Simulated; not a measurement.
The system is TaCuN2.

```
Ta Cu N
1.0
     1.56800    0.90529    5.81267
    -1.56800    0.90529    5.81267
     0.00000   -1.81057    5.81267
Ta Cu N
1 1 2
Direct
  0.50000 0.50000 0.50000
  0.00000 0.00000 0.00000
  0.88100 0.88100 0.88100
  0.11900 0.11900 0.11900
```

Base run:

- Program: an electronic-structure code
- Functional: LDA
- Potentials or basis: built-in PAW
- Cutoff: 420 eV (not typed: the program's choice for these potentials)
- k mesh: 10 × 10 × 10
- Occupations: fermi-dirac, width 0.05 eV
- Spin: no spin polarisation

Its results: band gap on the k mesh 0.92 eV, indirect (least direct gap 1.38 eV); pressure 12.5 GPa; largest force 6.309 eV/Å.

**Question.** The run is repeated on the same cell with these changes: functional from LDA to r2SCAN; cutoff from 420 eV (not typed: the program's choice for these potentials) to 500 eV (not typed: the program's choice for these potentials). What comes out?

**Answer.** Band gap on the k mesh 1.33 eV, indirect (least direct gap 1.68 eV); pressure 20.9 GPa; largest force 6.707 eV/Å.

r2SCAN gives the wider gap, since meta-GGAs in the generalised Kohn-Sham scheme recover part of the derivative discontinuity.

Caveats: the k mesh misses the band edges, so the gap on the mesh is wider than the one along the path; spin-orbit coupling is left out, which moves the levels of the heavy elements; the PAW data sets come from PBE, with cores solved anew for the run's functional, which leaves a small shift of forces and pressure; forces of over 1 eV/Å show positions far from the minimum, so gaps and moduli don't describe the material at rest.

Wall time of the runs with 4 atoms in the input: LDA band structure, 11 s on one thread of Intel Xeon at 2.3 GHz; r2SCAN band structure, 13 s on 2 threads of Intel Xeon at 2.7 GHz. Launch command of the longer: `dft run input.yaml --threads 2 --pin off --max-ram 5632MiB --backend cpu --events-out ev --progress --plain --runs-dir out`. Each time covers all that its run computed. The hosts were shared, and the program was a development build.
